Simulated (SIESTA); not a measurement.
# TiMo under changes of volume

One of the cells (15.989 Å³/atom); the others are scaled copies at fixed shape and fractional positions:

```xyz
2
Lattice="1.5936 -2.3604 0.0000 1.5936 2.3604 0.0000 0.0000 0.0000 4.2507" Properties=species:S:1:pos:R:3 pbc="T T T"
Mo    0.0000    0.0000    0.0000
Ti    1.5936    0.0000    2.1254
```

The cell comes from a database or a generator and needn't be the stable form of this composition.

| Property | Result |
| --- | --- |
| Program | SIESTA 5.4.2 |
| Functional | LDA |
| Potentials or basis | PseudoDojo 0.4 standard (LDA files) |
| Basis | DZP (energy shift 0.003 Ry; two zetas on semicore shells) |
| Grid cutoff | 800 Ry |
| Energy shift | 0.003 Ry |
| k mesh | 10 × 10 × 6 |
| Occupations | fermi-dirac, width 0.05 eV |
| Spin | no spin polarisation |

```tsv
volume (Å³/atom)	energy over the lowest point (meV/atom)	pressure (GPa)
15.030	0.00	1.4
15.350	1.67	-2.8
15.669	11.30	-6.6
15.989	28.05	-10.0
16.309	51.25	-13.0
16.629	80.30	-15.9
16.948	?	?
```

Task: What does the run at 16.948 Å³/atom give?

Result: Energy over the lowest point 114.65 meV/atom; pressure -18.3 GPa.

Worked out: A Birch-Murnaghan fit of order 3 (a polynomial in V^(-2/3)) to the other rows has its minimum at 15.12 Å³/atom with B0 = V·E''(V) = 202 GPa and B' = 3.9 at fixed shape and positions, which overstates the stiffness. It gives 114.45 meV/atom at 16.948 Å³/atom, against the run's 114.65, and -dE/dV = -18.4 GPa, against -18.3.

Energies are extrapolated to zero smearing.

Caveats: the basis of atomic orbitals isn't converged, which shifts pressures, moduli and gaps.

Run times: 7 timed runs behind this (LDA single point; inputs of 2 atoms) took 97 s to 1.8 min of wall time each (median 1.7 min), on one thread of Arm Neoverse V2. Launch command of the longest: `siesta < TiMo.fdf > TiMo.out 2>&1`. The hosts were shared, so the times are rough.
